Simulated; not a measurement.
MnIr:

```
Ir Mn
1.0
     1.32460    0.76476    4.23986
    -1.32460    0.76476    4.23986
     0.00000   -1.52951    4.23986
Ir Mn
1 1
Direct
  0.00000 0.00000 0.00000
  0.50000 0.50000 0.50000
```

The cell comes from a database or a generator and needn't be the stable form of this composition.

| Quantity | Value |
| --- | --- |
| Program | unnamed code |
| Task | single point |
| Functional | PBEsol |
| Potentials or basis | built-in PAW |
| Cutoff | 420 eV (not typed: the program's choice for these potentials) |
| k mesh | 12 × 12 × 12 |
| Occupations | fermi-dirac, width 0.05 eV |
| Spin | collinear spin, ferromagnetic start |
| Starting moments | [0.6, 4.0] μB |

On this cell: pressure -7.8 GPa; largest force under 0.003 eV/Å; net moment 1.19 μB per cell; site moments Ir -0.06; Mn +1.23 μB; band gap on the k mesh none (metal or under the smearing width).

The same run follows on a disturbed copy (atoms moved at random, drawn with an rms of 0.05 Å):

```
Ir Mn
1.0
     1.32460    0.76476    4.23986
    -1.32460    0.76476    4.23986
     0.00000   -1.52951    4.23986
Ir Mn
1 1
Direct
  0.00840 0.98525 0.99458
  0.51043 0.50258 0.49550
```

Problem. What does the disturbed cell give?

Solution. The energy (extrapolated to zero smearing) moves by +11.3 meV/atom; pressure -7.2 GPa; largest force 0.536 eV/Å; net moment 1.13 μB per cell; site moments Ir -0.05; Mn +1.16 μB; band gap on the k mesh none (metal or under the smearing width).

Forces in eV/Å, atoms in the order of the input:
```
Ir  -0.057  0.038  0.532
Mn   0.057 -0.038 -0.532
```

Stress tensor (GPa, compression positive):
```
-7.50  0.10 -0.35
 0.10 -7.37  0.23
-0.35  0.23 -6.67
```

Caveats: the moment fell far below its start of 4 μB, so a state of higher moment may lie lower in energy; the PAW data sets come from PBE, with cores solved anew for the run's functional, which leaves a small shift of forces and pressure.

Time and hardware: of two timed runs behind this (PBEsol single point; inputs of 2 atoms), the shorter needed 39 s of wall time and the longer 4.3 min, on one thread of Intel Xeon at 2.3 GHz. Launch command: `dft run input.yaml --threads 1 --pin off --max-ram 3584MiB --backend cpu --events-out ev --progress --plain --runs-dir out`. The hosts were shared with other jobs. The program was a development build.
